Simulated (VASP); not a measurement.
Wanted: the native input for a VASP 6.6.1 run.

| Quantity | Value |
| --- | --- |
| Task | single point |
| Functional | PBE |
| Potentials or basis | VASP PAW PBE potentials, release 64 (Cu, Pd) |
| Cutoff | 520 eV |
| k mesh | 6 × 6 × 6 |
| Occupations | gaussian, width 0.1 eV |
| Spin | no spin polarisation |
| Dipole correction | no |
| Further INCAR settings | ALGO = Normal; EDIFF = 1e-06; NBANDS = 18 |

The structure of CuPd lies in POSCAR:

```
CuPd
1.0
    2.9880000000      0.0000000000      0.0000000000
    0.0000000000      2.9880000000      0.0000000000
    0.0000000000      0.0000000000      2.9880000000
Cu Pd
1 1
Direct
    0.0000000000      0.0000000000      0.0000000000
    0.5000000000      0.5000000000      0.5000000000
```

These files were run (other wordings do the same):

INCAR

```
SYSTEM = CuPd
PREC     = Accurate       ! precision mode
ENCUT    = 520            ! plane-wave cutoff, eV
EDIFF    = 1E-6           ! SCF threshold, eV
ISMEAR   = 0              ! smearing method
SIGMA    = 0.1            ! smearing width, eV
LREAL    = .False.        ! projectors in reciprocal space
LASPH    = .True.         ! aspherical terms in the spheres
NELM     = 100            ! most SCF steps
ALGO     = Normal         ! electronic algorithm
ISIF     = 2              ! what is computed and relaxed
LWAVE    = .False.        ! write WAVECAR
LCHARG   = .False.        ! write CHGCAR
GGA      = PE             ! functional
NBANDS   = 18             ! bands
```

KPOINTS

```
regular mesh
0
Gamma
  6 6 6
  0 0 0
```

Potentials or basis: VASP PAW PBE potentials, release 64 (Cu, Pd).

Run with:

```sh
$ cat potpaw_PBE.64/Cu/POTCAR potpaw_PBE.64/Pd/POTCAR > POTCAR
$ mpirun -np 1 vasp_std > vasp.out
```

It gave:

```yaml
Pressure: 4.9 GPa
Band_gap_on_the_k_mesh: none (metal or under the smearing width)
```

Wall time 6.4 s on 1 thread of AMD EPYC 9R45 (Zen 5), with other jobs on the host, peak memory 0.1 GiB.
